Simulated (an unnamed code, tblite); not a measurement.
Na3YCl6: GFN1-xTB, run from Python

These are simulated results from tblite 0.8.0, not measurements. The cell began as a database structure and was relaxed with r2SCAN in plane waves (unnamed code). It may be hypothetical. All runs are without spin polarisation.

Space group R-3 (No. 148), trigonal; conventional cell a = 7.004 Å, c = 18.751 Å, 26.55 Å³ an atom. Na is surrounded by 6 Cl at 2.74–2.95 Å; Na is surrounded by 6 Cl at 2.80 Å; Y is surrounded by 6 Cl at 2.64 Å; Cl is surrounded by 1 Y at 2.64 Å and 3 Na at 2.74–2.95 Å.

tblite solves periodic systems at the zone centre alone, so the script builds a cluster of 2×2×1 conventional cells (120 atoms), which folds in a coarse mesh of k points.

The script, run.py:

```python
import json
from ase import Atoms
from ase.build import make_supercell
from ase.units import Bohr, GPa, Hartree
from tblite.interface import Calculator

atoms = Atoms(['Na', 'Na', 'Na', 'Y', 'Cl', 'Cl', 'Cl', 'Cl', 'Cl', 'Cl'],
              cell=[[3.502035, 2.021901, 6.250457], [-3.502035, 2.021901, 6.250457], [0.0, -4.043801, 6.250457]],
              scaled_positions=[[0.803469, 0.803469, 0.803469], [0.5, 0.5, 0.5], [0.196531, 0.196531, 0.196531], [-0.0, -0.0, 0.0], [0.223354, 0.625972, 0.892648], [0.892648, 0.223354, 0.625972], [0.625972, 0.892648, 0.223354], [0.374028, 0.107352, 0.776646], [0.107352, 0.776646, 0.374028], [0.776646, 0.374028, 0.107352]],
              pbc=True)
cluster = make_supercell(atoms, [[0, 2, -2], [2, -2, 0], [-1, -1, -1]])
calc = Calculator('GFN1-xTB', cluster.numbers, cluster.positions / Bohr, lattice=cluster.cell[:] / Bohr, periodic=cluster.pbc)
calc.set('temperature', 0.02 / Hartree)
calc.set('max-iter', 150)
res = calc.singlepoint()
levels = res.get('orbital-energies') * Hartree
nv = round(res.get('orbital-occupations').sum() / 2)
cells = len(cluster) // len(atoms)
out = {'energy_per_cell': res.get('energy') * Hartree / cells, 'homo': levels[nv - 1], 'lumo': levels[nv],
       'stress': (-res.get('virial') * Hartree / cluster.get_volume() / GPa).tolist(), 'charges': res.get('charges')[:len(atoms)].tolist(), 'electrons': 2 * nv / cells}
json.dump(out, open('results.json', 'w'))
for key, value in out.items():
    print(key, value)
```

Command: `python run.py`.

Output:

```
------------------------------------------------------------
  cycle        total energy    energy error   density error
------------------------------------------------------------
      1     -336.4533740753  -3.3601853E+02   6.2158851E-01
      2     -338.5227479076  -2.0693738E+00   3.4978667E-01
      3     -338.2086589390   3.1408897E-01   9.8494154E-02
      4     -337.8381705016   3.7048844E-01   1.1257584E-01
      5     -338.7022294265  -8.6405892E-01   2.5595888E-02
      6     -338.7084298420  -6.2004155E-03   1.9004086E-02
      7     -338.7304797794  -2.2049937E-02   1.1031439E-03
      8     -338.7305519803  -7.2200913E-05   3.5561507E-04
      9     -338.7305539536  -1.9733186E-06   1.2451091E-04
     10     -338.7305534483   5.0525301E-07   1.1364526E-04
     11     -338.7305543064  -8.5809495E-07   7.3242590E-06
------------------------------------------------------------

energy_per_cell -768.1106559566755
homo -14.153652558294135
lumo -10.777705998767177
stress [[-3.545607425011859, -9.704144664216848e-05, -9.778246347388185e-08], [-9.704144664207014e-05, -3.5457170320054088, 1.1170725654661281e-06], [-9.778246367710225e-08, 1.1170725654601205e-06, -4.510170858950531]]
charges [0.6585142390784773, 0.6044508314416257, 0.6585019787018207, 0.8302957120151846, -0.45864434209911303, -0.4586417471656292, -0.45863768554676004, -0.4586321378529374, -0.4586334221255039, -0.4586410389711589]
electrons 48.0
```

The cycle table is in hartree for the whole cluster, and the lines after it are in eV (the energy for one cell). The printed stress is in GPa and positive in compression, and the pressure is its mean diagonal.

GFN1-xTB gives a gap of 3.38 eV. On the same cell, plane-wave PBE (unnamed code, 4×4×4 k points and the special points) gives a gap of 5.30 eV and r2SCAN a gap of 5.86 eV; on shared hosts these took about 26 and 73 core-seconds on the 10-atom cell. Semilocal gaps usually lie below measured ones. xTB was fitted to molecules, so gaps, charges and pressures of solids can be far off, and the gap also depends on the size of the cluster.

The same script was run on cells scaled at fixed shape and fractional coordinates:

| volume (Å³/atom) | energy (meV/atom) | pressure (GPa, positive in compression) | gap (eV) |
| --- | --- | --- | --- |
| 23.37 | -51.6 | -0.97 | 3.51 |
| 24.96 | -32.9 | -2.68 | 3.45 |
| 26.55 | 0.0 | -3.87 | 3.38 |
| 28.15 | 42.8 | -4.69 | 3.30 |
| 29.74 | 92.5 | -5.26 | 3.21 |

The minimum lies beyond the smallest of these volumes.

xTB was fitted mostly to molecules, and a small cluster samples few k points, so gaps, pressures and kinks along a curve can be far from a solid's.
